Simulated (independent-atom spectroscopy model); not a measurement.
# X-ray fluorescence of BiAsO₄

Material: BiAsO₄, density 7.654 g/cm³ (from a cell in the Crystallography Open Database). Calculated with the Sherman equation for a thick sample under monochromatic light: primary fluorescence only, ideal detector. Only a fixed set of main lines is modelled (Kα, Kβ; from Sc Lℓ, Lη, Lα, Lβ1-4,6,15, Lγ1-3; from Gd Mα and Mβ, which are rough), and Siegbahn partners within 80 eV are merged at their weighted mean. Lines under 1 keV or 0.3 % are left out.

Conditions: 15 keV photons, incidence 90°, take-off 30° from the surface.

```csv
energy (keV),assignment,relative intensity,depth (μm)
2.422,"Bi Mα1,2",1.7,0.63
2.525,Bi Mβ,0.67,0.69
9.419,Bi Lℓ,4.7,4.3
10.532,"As Kα1,2",82.6,5.2
10.731,Bi Lα2,11.2,5.3
10.839,Bi Lα1,100.0,5.4
11.724,"As Kβ1,3",14.3,6.1
11.864,As Kβ2,0.54,6.2
12.480,Bi Lβ6,1.4,5.1
12.976,"Bi Lβ2,15",21.7,5.5
```

The depth is the 1/e sampling depth of each line in this geometry.

Q: How do the shares of the listed intensity compare with the atomic fractions?

A: Bi: 59.2 % of the intensity, 16.7 % of the atoms; As: 40.8 % of the intensity, 16.7 % of the atoms. Excitation, fluorescence yield and absorption in the matrix differ from line to line. No peak is listed for O (not excited, outside the range or under the cut).
